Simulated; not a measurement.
**Sr4Tl2CO9: the band gap up the ladder of functionals**

One table from this session's results is given with a row withheld; the runs are named, their logs left out.

The runs shown are made with an electronic-structure code. PAW datasets, plane waves. (Simulation; spin polarisation is off.)

## Starting point

The cell was relaxed beforehand with r2SCAN.

Space group Imm2 (No. 44), orthorhombic; a = 5.047 Å, b = 18.715 Å, c = 5.022 Å in the conventional setting, 14.82 Å³ an atom. Around Sr lie 7 O at 2.55–2.64 Å; around Sr lie 8 O at 2.52–2.86 Å; around Tl lie 6 O at 2.09–2.52 Å; around C lie 3 O at 1.28–1.29 Å; around O lie 1 Tl at 2.09 Å and 4 Sr at 2.55–2.60 Å.

The structure in full:

```
Sr Tl C O
1.0
    -2.52368    9.35769    2.51097
     2.52368   -9.35769    2.51097
     2.52368    9.35769   -2.51097
Sr Tl C O
4 2 1 9
Direct
  0.13193 0.52123 0.61071
  0.64213 0.53175 0.11038
  0.91052 0.52123 0.38929
  0.42137 0.53175 0.88962
  0.27553 0.02303 0.25250
  0.77053 0.02303 0.74750
  0.98900 0.98900 0.00000
  0.16839 0.02747 0.14092
  0.88655 0.02747 0.85908
  0.27211 0.52226 0.74985
  0.77240 0.52226 0.25015
  0.65563 0.02108 0.63454
  0.38654 0.02108 0.36546
  0.85782 0.07725 0.21943
  0.85782 0.63839 0.78057
  0.24472 0.24472 0.00000
```

Set-up of the first run:

File input.yaml:

```yaml
crystal:
  lattice:
    - [-2.5236757724, 9.3576945734, 2.5109676247]
    - [2.5236757724, -9.3576945734, 2.5109676247]
    - [2.5236757724, 9.3576945734, -2.5109676247]
  atoms:
    - { symbol: Sr, position: [0.1319329152, 0.5212268649, 0.6107060502] }
    - { symbol: Sr, position: [0.6421290327, 0.5317477562, 0.1103812765] }
    - { symbol: Sr, position: [0.9105208147, 0.5212268649, 0.3892939498] }
    - { symbol: Sr, position: [0.4213664797, 0.5317477562, 0.8896187235] }
    - { symbol: Tl, position: [0.2755335557, 0.0230332887, 0.2525002669] }
    - { symbol: Tl, position: [0.7705330218, 0.0230332887, 0.7474997331] }
    - { symbol: C, position: [-0.0110035444, -0.0110035444, 0.0] }
    - { symbol: O, position: [0.1683924844, 0.0274703857, 0.1409220987] }
    - { symbol: O, position: [0.886548287, 0.0274703857, 0.8590779013] }
    - { symbol: O, position: [0.2721065457, 0.5222556818, 0.7498508639] }
    - { symbol: O, position: [0.7724048178, 0.5222556818, 0.2501491361] }
    - { symbol: O, position: [0.6556284454, 0.021084373, 0.6345440725] }
    - { symbol: O, position: [0.3865403005, 0.021084373, 0.3654559275] }
    - { symbol: O, position: [0.8578220311, 0.0772515636, 0.2194295325] }
    - { symbol: O, position: [0.8578220311, 0.6383924986, 0.7805704675] }
    - { symbol: O, position: [0.2447227817, 0.2447227817, 0.0] }
kpoints:
  mp_grid: { grid: [8, 8, 8] }
  band_path:
    path:
      - [[0.0, 0.0, 0.0], [0.5, -0.5, 0.5], [0.2681831613861, -0.2681831613861, 0.7318168386139]]
      - [[-0.2681831613861, 0.2681831613861, 0.2681831613861], [0.0, 0.0, 0.0], [0.2680004972672, 0.2680004972672, -0.2680004972672]]
      - [[0.7319995027328, -0.2680004972672, 0.2680004972672], [0.5, -0.5, 0.5]]
      - [[0.0, 0.0, 0.0], [2.28805185349e-17, 0.5, -2.28805185349e-17], [0.25, 0.25, 0.25], [0.5, -1.245897792581e-17, 1.245897792581e-17], [0.0, 0.0, 0.0], [2.309469800491e-17, -2.309469800491e-17, 0.5], [0.25, 0.25, 0.25]]
    npoints: 10
hamiltonian:
  xc: pbe
scf:
  occupations: { method: fermi_dirac, width: 0.02 }
  n_extra_bands: 8
output:
  forces: true
  stress: true
  eigenvalues: true
```

Among the steps run: PBE bands along the symmetry lines; r2SCAN; HSE06 at the same geometry; Single point with PBE+SOC; PBE0 at the same geometry.

One table of the session follows, with a row left open; its other results are not shown here.

| level | gap (eV) |
| --- | --- |
| PBE | 1.46 |
| r2SCAN | 1.75 |
| HSE06 | 2.51 |
| PBE+SOC | ? |
| PBE0 | 3.22 |

**Question.** Estimate the row for PBE+SOC.

**Answer.** gap (eV): 1.45. In the column «gap (eV)» it is the lowest.

Meshes: PBE 8×8×8, r2SCAN 8×8×8, HSE06 4×4×4, PBE+SOC 8×8×8, PBE0 4×4×4

What this shows: The gap runs from 1.45 eV (PBE+SOC) to 3.22 eV (PBE0). Against HSE06, PBE is short by 1.05 eV, at 58 % of it, and r2SCAN 70 %. PBE0 lies 0.71 eV above HSE06, which differs from it by screening the long-range exchange.

Limits of these values: Warnings in the runs' records: stress scf threshold loose, stress exchange threshold loose.

Run times: 5 timed runs behind this (inputs of 16 atoms) took 26 s to 2.7 min of wall time each (median 58 s), on one NVIDIA H100 GPU, with 2 threads of AMD EPYC 7R13 (Zen 3). Among them: r2SCAN single point, 26 s; PBE band structure, 58 s; PBE0 single point, 2.2 min; HSE06 single point, 2.7 min. This isn't a like-for-like benchmark. The hosts were shared with other jobs. The program was a development build.
